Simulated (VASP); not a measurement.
# HgS: equation of state with PBE

Crystal: HgS.

```
CELL_PARAMETERS angstrom
0.00000 2.79076 2.79076
2.79076 0.00000 2.79076
2.79076 2.79076 0.00000
ATOMIC_POSITIONS crystal
Hg 0.00000 0.00000 0.00000
S 0.50000 0.50000 0.50000
```

Measurements of this composition are mostly on another form, of space group No. 152.

- Program: VASP 6.6.1
- Task: equation of state
- Functional: PBE
- Potentials or basis: VASP PAW PBE potentials, release 64 (Hg, S)
- Cutoff: 520 eV
- k mesh: 8 × 8 × 8
- Occupations: fermi-dirac, width 0.05 eV
- Spin: no spin polarisation

```json
{
  "Equilibrium volume": "21.66 Å³/atom",
  "Bulk modulus": "67 GPa",
  "Pressure derivative of the bulk modulus": "5.2"
}
```

Energy against volume, from the lowest point:
| volume (Å³/atom) | energy (meV/atom) |
| --- | --- |
| 20.431 | 16.43 |
| 20.866 | 6.57 |
| 21.301 | 1.28 |
| 21.736 | 0.00 |
| 22.170 | 2.30 |
| 22.605 | 7.75 |
| 23.040 | 15.96 |

All runs of the series together: 76 s on 1 thread of Intel(R) Xeon(R) 6975P-C (Granite Rapids), on a shared host.

Spin-orbit coupling is left out, which matters for the levels of Hg.
